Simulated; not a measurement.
**Calculated field gradients at the nuclei for Sr3B2S6**

The cell is a COD entry.

Space group C2/c (No. 15); a = 10.1870, b = 6.6100, c = 15.4110 Å, β = 102.24°.

```
site  Wyckoff  site symmetry       x       y       z
 Sr1       8f              1  0.3371  0.0156  0.4133
 Sr5       4e              2  0.5000  0.5222  0.2500
   B       8f              1  0.6387  0.1060  0.3650
 S11       8f              1  0.5749  0.2990  0.4302
 S15       8f              1  0.6106  0.8410  0.3925
 S19       8f              1  0.7222  0.1947  0.2793
```

One atom of each set is listed; the run and its k-mesh use a cell of 22 atoms with edges of 6.07, 6.07, 15.41 Å.

Computed with an electronic-structure code: DFT, PBE, plane waves and PAW, scalar-relativistic, 420 eV cutoff, Γ-centred 5×5×2 k-points, Fermi–Dirac smearing 0.02 eV.

Conventions: |V_zz| ≥ |V_yy| ≥ |V_xx|, η = (V_xx − V_yy)/V_zz, C_Q = eQV_zz/h.

⁸⁷Sr: I = 9/2, Q = 305.0 mb; B-10: I = 3, Q = 84.59 mb; ³³S: I = 3/2, Q = -69.40 mb. Q values from Pyykkö, Mol. Phys. 116, 1328 (2018).

Problem. Give the quadrupolar parameters of the distinct sites.

Solution. 

```csv
site,atoms,first shell,"V_xx, V_yy, V_zz (10²¹ V/m²)",η,C_Q (MHz)
Sr1,4,8 S at 3.02–3.17 Å,"0.28, 1.87, -2.15",0.74,-15.9
Sr5,2,8 S at 3.08–3.17 Å,"-0.31, -0.49, 0.81",0.22,5.95
B,4,3 S at 1.81–1.84 Å,"-1.12, -1.33, 2.45",0.08,5.01
S11,4,1 B at 1.83 Å; also 4 Sr at 3.03–3.17 Å,"-0.044, -7.24, 7.28",0.99,-12.2
S15,4,1 B at 1.84 Å; also 4 Sr at 3.08–3.12 Å,"-0.39, -7.96, 8.35",0.91,-14.0
S19,4,1 B at 1.81 Å; also 4 Sr at 3.02–3.17 Å,"0.88, 8.16, -9.04",0.81,15.2
```

At B V_zz stands upright on the plane through its three neighbours (within 1°).

The largest force is 0.3 eV/Å, so the atoms aren't at the calculated equilibrium and relaxing them would move these values. Without spin–orbit coupling (the program notes it for Sr) the gradients can shift by some per cent, and by up to a factor of two, as the program warns. Where η is near 1 the sign of V_zz means little.

Cost: the run behind this (22 atoms in its input) took 56 s of wall time on one thread of AMD EPYC 7R13 (Zen 3). Command: `dft run input.yaml --threads 1 --pin off --max-ram 3072MiB --backend cpu --events-out ev --progress --plain --runs-dir out`. The host was shared, so the time is rough. The program was a development build.
